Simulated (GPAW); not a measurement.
Crystal: SrO.

```
CELL_PARAMETERS angstrom
0.00000 2.56630 2.56630
2.56630 0.00000 2.56630
2.56630 2.56630 0.00000
ATOMIC_POSITIONS crystal
Sr 0.50000 0.50000 0.50000
O 0.00000 0.00000 0.00000
```

```yaml
Program: GPAW 26.7.0
Task: relaxation of cell and atoms
Functional: RPBE
Dispersion: D3(BJ)
Potentials_or_basis: the program's PAW data sets (release 1.2.1) made for this functional
Cutoff: 800 eV
Basis: pw
k_mesh: 9 × 9 × 9
Occupations: fermi-dirac, width 0.05 eV
Spin: no spin polarisation
```

At the start: pressure -13.9 GPa; volume 16.90 Å³/atom.

How do energy, volume and symmetry change on relaxing?

Over 4 steps the energy falls by 101.3 meV/atom and the volume is 14.85 Å³/atom (-12.1 %); space group Fm-3m (No. 225, to 0.05 Å).

The path:
| step | energy change (eV) | largest force (eV/Å) | pressure (GPa) | volume (Å³) |
| --- | --- | --- | --- | --- |
| 1 | 0.0000 | 0.0000 | -13.87 | 33.80 |
| 2 | -0.0820 | 0.0000 | -11.36 | 32.76 |
| 3 | -0.1967 | 0.0000 | 3.03 | 29.03 |
| 4 | -0.2025 | 0.0000 | -0.39 | 29.71 |

Final structure:
```
Sr O
1.0
     0.00000    2.45812    2.45812
     2.45812    0.00000    2.45812
     2.45812    2.45812    0.00000
Sr O
1 1
Direct
  0.50000 0.50000 0.50000
  0.00000 0.00000 0.00000
```

Caveat: the real-space grid changes only in steps as the cell moves; the volume moved by -12 % from the deposited cell, more than functionals usually miss.

Run time: the RPBE+D3(BJ) cell relaxation behind this (2 atoms in its input) took 73 s on one thread of Arm Neoverse V1. The host was shared, so the time is rough.
